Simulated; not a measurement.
Input and command of a calculation (plane waves; scalar-relativistic PAW potentials unless the input names others):

```yaml
crystal:
  lattice:
    - [4.2980144007, 0.0, 0.0]
    - [-2.1490072003, 3.7221896568, 0.0]
    - [0.0, 0.0, 7.1001499903]
  atoms:
    - { symbol: Sr, position: [0.3333333333, 0.6666666667, 0.25] }
    - { symbol: Sr, position: [0.6666666667, 0.3333333333, 0.75] }
basis:
  ecutwfc: 500
  ecutrho_ratio: 1
kpoints:
  mp_grid: { grid: [12, 12, 6] }
hamiltonian:
  xc: r2scan
scf:
  occupations: { method: gaussian, width: 0.1 }
  max_iter: 75
output:
  forces: true
  eigenvalues: true
  stress: true
```

```bash
dft run input.yaml --threads 1 --pin off --max-ram 2560MiB --backend cpu --events-out ev --progress --plain --runs-dir out
```

Abridged log:
```
Basis set: ecut = 500 eV, 2875 PW (Γ), exchange–correlation on 96×96×160 points (64 copies of the dense FFT grid, shifted against one another)
Bands: 14, of which v1, the nominal top of the filled ones, is band 10 counted from 1 (9 counted from 0)
Symmetry: 24 space group operations
k-points: 76 of 864
SCF iter   1: F=—  HF=-7110.498651 eV  |F-HF|=—  |Δ(HF+E_count)|=         —  Δρ=4.51e-3  dr2=1.67e-2  dr2_τ=3.60e-2  ethr=1.77e-3  ⟨swp⟩=8.4  Hψ=8116  notcnv=0
SCF iter   2: F=—  HF=-7110.532238 eV  |F-HF|=—  |Δ(HF+E_count)|=   3.36e-2  Δρ=2.87e-3  dr2=1.01e-2  dr2_τ=3.20e-5  ethr=8.34e-5  ⟨swp⟩=2.0  Hψ=2733  notcnv=0
SCF iter   3: F=—  HF=-7110.540403 eV  |F-HF|=—  |Δ(HF+E_count)|=   8.16e-3  Δρ=7.47e-4  dr2=9.82e-4  dr2_τ=2.47e-5  ethr=5.03e-5  ⟨swp⟩=2.0  Hψ=2128  notcnv=0
SCF iter   4: F=—  HF=-7110.540592 eV  |F-HF|=—  |Δ(HF+E_count)|=   1.89e-4  Δρ=2.32e-4  dr2=1.09e-4  dr2_τ=1.37e-5  ethr=4.91e-6  ⟨swp⟩=2.8  Hψ=1843  notcnv=0
SCF iter   5: F=—  HF=-7110.540640 eV  |F-HF|=—  |Δ(HF+E_count)|=   4.82e-5  Δρ=9.59e-5  dr2=3.92e-6  dr2_τ=9.35e-7  ethr=5.45e-7  ⟨swp⟩=2.1  Hψ=1838  notcnv=0
SCF iter   6: F=—  HF=-7110.540654 eV  |F-HF|=—  |Δ(HF+E_count)|=   1.36e-5  Δρ=2.90e-5  dr2=8.84e-7  dr2_τ=3.67e-7  ethr=1.96e-8  ⟨swp⟩=2.0  Hψ=1868  notcnv=0
SCF iter   7: F=—  HF=-7110.540654 eV  |F-HF|=—  |Δ(HF+E_count)|=   1.98e-7  Δρ=1.46e-5  dr2=1.37e-7  dr2_τ=1.30e-7  ethr=4.42e-9  ⟨swp⟩=2.0  Hψ=1833  notcnv=0
SCF iter   8: F=-7110.540654 eV  HF=-7110.540654 eV  |F-HF|=2.66e-9  |Δ(HF+E_count)|=   9.63e-8  Δρ=1.74e-6  dr2=6.44e-9  dr2_τ=1.37e-9  ethr=5.00e-10  ⟨swp⟩=7.0  Hψ=6272  notcnv=0
SCF 1 converged in 8 iterations: F = -7110.540654 eV  dr2 = 6.44e-9
SCF converged after 8 iterations
Free energy (F): -7110.540654 eV
Harris-Foulkes:  -7110.540654 eV  (|F-HF|=2.66e-9)
Internal energy: -7110.529506 eV  (E = F + TS)
E sigma→0 (E₀):  -7110.535080 eV
Entropy (-TS):   -0.011148 eV (-5.574 meV/atom)
Fermi energy:    4.996648 eV
--- Forces (eV/Å), atoms counted from 1 ---
  atom   1  Sr     0.00000000     0.00000000     0.00000000
  atom   2  Sr     0.00000000     0.00000000     0.00000000
--- Stress (GPa, compression-positive) ---
        2.006020       0.000000       0.000000
        0.000000       2.006020       0.000000
        0.000000       0.000000       2.018696
  P = ⅓ Tr σ = 2.0102 GPa (20.102 kbar)
```

Problem. What is wrong with this input?

Solution. The fault is a density cutoff too low for products of the waves, which reach up to 4 times the waves' cutoff (basis.ecutrho_ratio: not typed → 1, the first being the value of the sound run). Setting it back cures it. The log, from which this was withheld above, says: «Warning: basis.ecutrho_ratio = 1 (ecutrho = 500 eV) is below the records' recommended 2000 eV» «settings of this run that can trade accuracy for cost: basis.ecutrho_ratio < 4. Do not mix this run's numbers with those of runs without the same settings; the input reference describes each key» The run converged all the same, with an energy at zero smearing 157 meV/atom below the reference's, pressure 2.01 GPa, largest force 0.000 eV/Å, no gap on the mesh, so convergence alone doesn't show that an input is right. A reference run on usual settings, whose relaxation ended at this geometry, converged, and the end of its own relaxation has pressure 0.08 GPa, largest force 0.000 eV/Å, no gap on the mesh.

Time: 19 s on 1 thread of Arm Neoverse V2 (shared host), peak memory 0.48 GiB.